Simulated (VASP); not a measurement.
Wanted: the native input for a VASP 6.6.1 run.

```
Task                   : single point
Functional             : revPBE
Potentials or basis    : VASP PAW PBE potentials, release 64 (Cs_sv, Ge_d, Br)
Cutoff                 : 520 eV
k mesh                 : 3 × 3 × 3
Occupations            : fermi-dirac, width 0.01 eV
Spin                   : no spin polarisation
Dipole correction      : no
Further INCAR settings : ALGO = Normal; EDIFF = 1e-06; NBANDS = 30
```

The structure of CsGeBr3 lies in POSCAR:

```
CsGeBr3
1.0
    5.5333271400      0.0000000000      0.0000000000
    0.0000000000      5.5333271400      0.0000000000
    0.0000000000      0.0000000000      5.5333271400
Cs Ge Br
1 1 3
Direct
    0.0000000000      0.0000000000      0.0000000000
    0.5000000000      0.5000000000      0.5000000000
    0.5000000000      0.5000000000      0.0000000000
    0.5000000000      0.0000000000      0.5000000000
    0.0000000000      0.5000000000      0.5000000000
```

The cell comes from a database or a generator and needn't be the stable form of this composition.

The input as run:

INCAR

```
SYSTEM = CsGeBr3
  PREC = Accurate
  ENCUT = 520
  EDIFF = 1E-6
  ISMEAR = -1
  SIGMA = 0.01
  LREAL = .False.
  LASPH = .True.
  NELM = 60
  ALGO = Normal
  ISIF = 2
  LWAVE = .False.
  LCHARG = .False.
  GGA = RE
  NBANDS = 30
```

KPOINTS

```
regular mesh
0
Gamma
  3 3 3
  0 0 0
```

Potentials or basis: VASP PAW PBE potentials, release 64 (Cs_sv, Ge_d, Br).

Run with:

```bash
$ cat potpaw_PBE.64/Cs_sv/POTCAR potpaw_PBE.64/Ge_d/POTCAR potpaw_PBE.64/Br/POTCAR > POTCAR
$ mpirun -np 1 vasp_std > vasp.out
```

Results of the run:

```yaml
Pressure: 1.7 GPa
Band_gap_on_the_k_mesh: 3.57 eV, direct
```

Caveat: the PAW data sets were made with another functional, which shifts forces and pressure a little; spin-orbit coupling is left out, which moves the levels of the heavy elements; an odd mesh through Γ misses points on the zone boundary, where band edges often lie.

Wall time 27 s on 1 thread of Intel(R) Xeon(R) Platinum 8559C (Emerald Rapids) (shared host), peak memory 0.24 GiB.
